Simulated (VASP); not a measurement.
A run of VASP 6.6.1 is set up as follows.

File POSCAR:

```
SrTe
1.0
    4.0879160000      0.0000000000      0.0000000000
    0.0000000000      4.0879160000      0.0000000000
    0.0000000000      0.0000000000      4.0879160000
Sr Te
1 1
Direct
    0.0000000000      0.0000000000      0.0000000000
    0.5000000000      0.5000000000      0.5000000000
```

INCAR.step1

```
ALGO     = Normal         # electronic algorithm
EDIFF    = 1E-4           # SCF threshold, eV
ENCUT    = 520            # plane-wave cutoff, eV
GGA      = PE             # functional
ISMEAR   = -5             # smearing method
LASPH    = True           # aspherical terms in the spheres
LCHARG   = False          # write CHGCAR
LREAL    = False          # projectors in reciprocal space
LWAVE    = True           # write WAVECAR
NELM     = 100            # most SCF steps
PREC     = Accurate       # precision mode
SIGMA    = 0.01           # smearing width, eV
```

File INCAR.step2:

```
ALGO     = Normal         # electronic algorithm
EDIFF    = 1E-6           # SCF threshold, eV
ENCUT    = 520            # plane-wave cutoff, eV
ISIF     = 2              # what is computed and relaxed
ISMEAR   = -1             # smearing method
ISTART   = 1            
LASPH    = True           # aspherical terms in the spheres
LCHARG   = False          # write CHGCAR
LMIXTAU  = True         
LORBIT   = 10             # projections on sites
LREAL    = False          # projectors in reciprocal space
LWAVE    = False          # write WAVECAR
METAGGA  = R2SCAN         # meta-GGA
NELM     = 100            # most SCF steps
PREC     = Accurate       # precision mode
SIGMA    = 0.01           # smearing width, eV
```

The input KPOINTS:

```
k-points
0
Gamma
  6 6 6
```

Potentials or basis: VASP PAW PBE potentials, release 64 (Sr_sv, Te).

Run with:

```console
$ cat potpaw_PBE.64/Sr_sv/POTCAR potpaw_PBE.64/Te/POTCAR > POTCAR
$ cp INCAR.step1 INCAR
$ mpirun -np 1 vasp_std > vasp.out
$ cp INCAR.step2 INCAR
$ mpirun -np 1 vasp_std > vasp.out
```

(1) Predict the band gap on the k mesh.

(2) Estimate the pressure.

## Answers

(1) 0.90 eV, direct.

(2) -0.1 GPa.

Caveat: the PAW data sets were made with another functional, which shifts forces and pressure a little; spin-orbit coupling is left out, which moves the levels of the heavy elements.

The r2SCAN single point behind this (2 atoms in its input) needed 67 s on one MPI rank of AMD EPYC 7R43 (Zen 3). The host was shared with other jobs, which can slow a run.
